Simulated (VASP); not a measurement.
InRh under changes of volume

One of the cells (16.649 Å³/atom); the others are scaled copies at fixed shape and fractional positions:

```xyz
2
Lattice="3.2172 0.0000 0.0000 0.0000 3.2172 0.0000 0.0000 0.0000 3.2172" Properties=species:S:1:pos:R:3 pbc="T T T"
In    1.6086    1.6086    1.6086
Rh    0.0000    0.0000    0.0000
```

- Program: VASP 6.6.1
- Functional: PBE
- Potentials or basis: VASP PAW PBE potentials, release 64 (In_d, Rh_pv)
- Cutoff: 520 eV
- k mesh: 8 × 8 × 8
- Occupations: fermi-dirac, width 0.05 eV
- Spin: no spin polarisation

```csv
volume (Å³/atom),energy over the lowest point (meV/atom),pressure (GPa)
15.343,91.09,19.7
15.670,55.90,14.8
15.996,30.18,10.4
16.649,3.12,3.0
16.976,0.00,0.0
17.302,?,?
```

Q: What does the run at 17.302 Å³/atom give?

A: Energy over the lowest point 2.77 meV/atom; pressure -2.8 GPa.

Worked out: A Birch-Murnaghan fit of order 3 (a polynomial in V^(-2/3)) to the other rows has its minimum at 16.98 Å³/atom with B0 = V·E''(V) = 152 GPa and B' = 4.9. It gives 2.87 meV/atom at 17.302 Å³/atom, against the run's 2.77, and -dE/dV = -2.8 GPa, against -2.8.

Energies are extrapolated to zero smearing.

Timing: 6 timed runs behind this (PBE equation of state; inputs of 2 atoms) needed 11 to 17 s of wall time each (median 13 s), on one MPI rank of Intel Xeon Platinum 8488C (Sapphire Rapids). Launch command: `mpirun -np 1 vasp_std > vasp.out`. The hosts were shared with other jobs.
